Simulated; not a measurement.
## From band curvature to drive current

Plane-wave DFT, PBE, scalar-relativistic PAW potentials, cutoff 420 eV, no spin-orbit coupling; no spin polarisation. Relaxed crystals whose conduction band edge is a single valley at Γ; masses by central differences along the Cartesian axes of the standard setting.

| crystal | gap (eV) | gap kind | m_x | m_y | m_z (mₑ) |
| --- | --- | --- | --- | --- | --- |
| InGaO₃ (P6_3/mmc) | 1.34 | indirect | 0.19 | 0.19 | 0.16 |
| TiO₂ (P4_2/mnm) | 1.86 | direct | 1.16 | 1.16 | 0.577 |
| ZnO (P6_3mc) | 0.74 | direct | 0.137 | 0.137 | 0.138 |
| InP (F-43m) | 0.44 | direct | 0.039 | 0.039 | 0.039 |

Task: Take a film 5 nm thick, normal along z, current along x, at 300 K. Work out the injection velocity, the density-of-states capacitance and the confinement shift.

Result: For a non-degenerate gas v_T = √(2k_BT/πm_x) = 5.38×10⁶ cm/s ÷ √(m_x/mₑ); one valley with both spins has C_Q = e²√(m_x m_y)/πħ² = 66.9 μF/cm² × √(m_x m_y)/mₑ; hard walls lift the first subband by ħ²π²/(2m_z t²) = 376 meV nm² ÷ (t² m_z/mₑ).
| crystal | v_T (10⁷ cm/s) | C_Q (μF/cm²) | shift (meV) |
| --- | --- | --- | --- |
| InGaO₃ (P6_3/mmc) | 1.23 | 12.7 | 94 |
| TiO₂ (P4_2/mnm) | 0.50 | 77.6 | 26 |
| ZnO (P6_3mc) | 1.45 | 9.2 | 109 |
| InP (F-43m) | 2.72 | 2.6 | 386 |

Task: With a gate oxide of 1 nm equivalent thickness (3.45 μF/cm²), which gives the most current per gate overdrive in the ballistic limit?

Result: The gate capacitance is the series value C_G = 1/(1/C_ox + 1/C_Q), and the current goes as C_G v_T: InP (F-43m) 1.00, ZnO (P6_3mc) 0.90, InGaO₃ (P6_3/mmc) 0.83, TiO₂ (P4_2/mnm) 0.41 (relative). For an isotropic mass C_G v_T peaks where C_Q = C_ox, at about 0.05 mₑ. This measure doesn't part those within 10 % of the top value: InP (F-43m), ZnO (P6_3mc). C_Q is the degenerate value and v_T the non-degenerate one; at high drain bias only forward-going states fill, which halves C_Q, while degeneracy raises the velocity, so values within about 10 % of each other aren't ranked. Scattering and the charge centroid are left out, and so are side valleys, which confinement lifts less and can make the lowest. In oxides whose conduction band is of d states, electrons tend to self-trap as polarons, and the band mass says little. Where the shift is over a third of the gap (InP (F-43m)) the band isn't parabolic that far up, so the true shift is smaller and the mass larger. Semilocal functionals give gaps too small and so, as a rule, masses too light.

Cost: about 5.8 core-minutes for the runs cited, on Arm Neoverse V2, Arm Neoverse V1 (shared hosts).